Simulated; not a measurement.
## Compressing ZrPbO$_{3}$: a fit and a missing row

ZrPbO$_{3}$, Amm2, a = 4.135 Å, b = 5.894 Å, c = 6.022 Å. The structure is a COD entry; whether it is the stable form wasn't checked. The program: r2SCAN, PAW, 500 eV, Γ-centred 6×6×6 mesh on 5 atoms, Gaussian smearing 0.02 eV; no spin polarisation. Shape and atoms are relaxed at each volume; pressure is positive in compression.

| V (Å³/atom) | P (GPa) |
| --- | --- |
| 13.796 | ? |
| 14.236 | 4.38 |
| 14.677 | 0.00 |
| 15.117 | -3.57 |
| 15.557 | -6.34 |

**Question.** Take V0 = 14.677 Å³/atom, fit the third-order Birch–Murnaghan form to the other rows, and predict the missing pressure.

**Answer.** With the Eulerian strain f = ½[(V0/V)^(2/3) − 1] and y = P/[3f(1 + 2f)^(5/2)], the form is the line y = B0 + 1.5 B0 (B0′ − 4) f. Rows (f, y): 0.01027, 135.1; -0.00975, 128.2; -0.01904, 122.3. Means f = -0.006173, y = 128.53; Σ(Δf)² = 0.0004487, ΣΔfΔy = 0.1894; the slope is their ratio. y = 131.1 + 422.0 f GPa, so B0 = 131.1 GPa and B0′ = 4 + 2 × (422.0)/(3 × 131.1) = 6.15. At V = 13.796, f = 0.02107, y = 139.99 and P = 9.81 GPa. The run gave 9.59 GPa, so the fit is 0.22 GPa too high, 1.4 % of the span of the series, against an rms of 0.03 GPa on the fitted rows. The row lies outside the fitted range. The records show no cause, and too few rows are left to test a further term.

Spin–orbit coupling is left out, which can shift energies with elements as heavy as these.

Cost: 5 runs of about 13 core-minutes in all, on Arm Neoverse V1 (shared hosts).

The polar perovskite stiffens under compression, but not at a constant rate in the linearised fit. The normalised stress y climbs more steeply between the two expanded volumes than from there to the compressed one, so the fitted points already bend below a straight line at high compression. The overestimated pressure at the smallest volume follows the same bend, which suggests curvature in the equation of state rather than an isolated bad point.

A probable reason is the polar distortion. Expansion favours off-centre displacements, helped by Pb 6s/6p–O 2p mixing, and their relaxation makes the lattice more compliant. Compression strengthens short-range repulsion and tends to suppress them, so this extra softness fades. B0′ = 6.15 would then partly reflect changing internal distortion, not just the stiffening of Zr–O and Pb–O contacts. Atomic displacements along the series would test this.

The fitted modulus belongs to this polar structure and can't be carried over to the antiferroelectric ground state of lead zirconate, whose octahedral tilts and antiparallel Pb shifts need a larger cell.
